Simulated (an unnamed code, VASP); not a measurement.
HfSi2: VASP beside the unnamed code

```xyz
6
Lattice="1.8360 -7.2850 0.0000 1.8360 7.2850 0.0000 0.0000 0.0000 3.6410" Properties=species:S:1:pos:R:3 pbc="T T T"
Hf    1.8360    5.7406    0.9103
Hf    1.8360   -5.7406    2.7308
Si    1.8360   -3.6425    0.9103
Si    1.8360    3.6425    2.7308
Si    1.8360    0.8596    0.9103
Si    1.8360   -0.8596    2.7308
```

Alike in both runs: functional PBE; k mesh 8 × 8 × 7; occupations fermi-dirac, width 0.05 eV; no spin polarisation.

|  | VASP | unnamed code |
| --- | --- | --- |
| version | VASP 6.6.1 | unnamed code |
| potentials or method | VASP PAW PBE potentials, release 64 (Hf_pv, Si) | unnamed-code PAW |
| plane-wave cutoff (eV) | 520 | 420 |
| valence electrons in the cell | 36 | 68 |
| task | band structure | single point |

```csv
,VASP,unnamed code,unnamed code less VASP
gap on the k mesh at the Fermi level (eV),none,none,-
pressure (GPa),1.2,1.2,-0.03
largest component of the traceless stress (GPa),1.60,1.60,+0.004
rms of the force components (eV/Å),0.230,0.224,-0.0064
```

Atom by atom the forces differ by 0.006 eV/Å (rms over components). A gap of «none» marks a metal or a gap that the smearing closes. The functional is the same, so the differences come from potentials, cutoffs and numerics. The two sets of potentials don't hold the same shells in valence.

Caveats: spin-orbit coupling is left out, which moves the levels of the heavy elements (VASP).

Run times:

|  | VASP | unnamed code |
| --- | --- | --- |
| wall time | not given | 13 s |
| run on | 1 core | 2 threads |
| processor | Intel Xeon Platinum 8259CL (Skylake/Cascade Lake) | Intel Xeon at 2.7 GHz |
| launch command | `mpirun -np 1 vasp_std > vasp.out` | `dft run input.yaml --threads 2 --pin off --max-ram 5120MiB --backend cpu --events-out ev --progress --plain --runs-dir out` |

Each run was timed once on a shared host, so it is rough. A time includes anything else that the run computed. The unnamed code was a development build. These times show the scale of the cost.
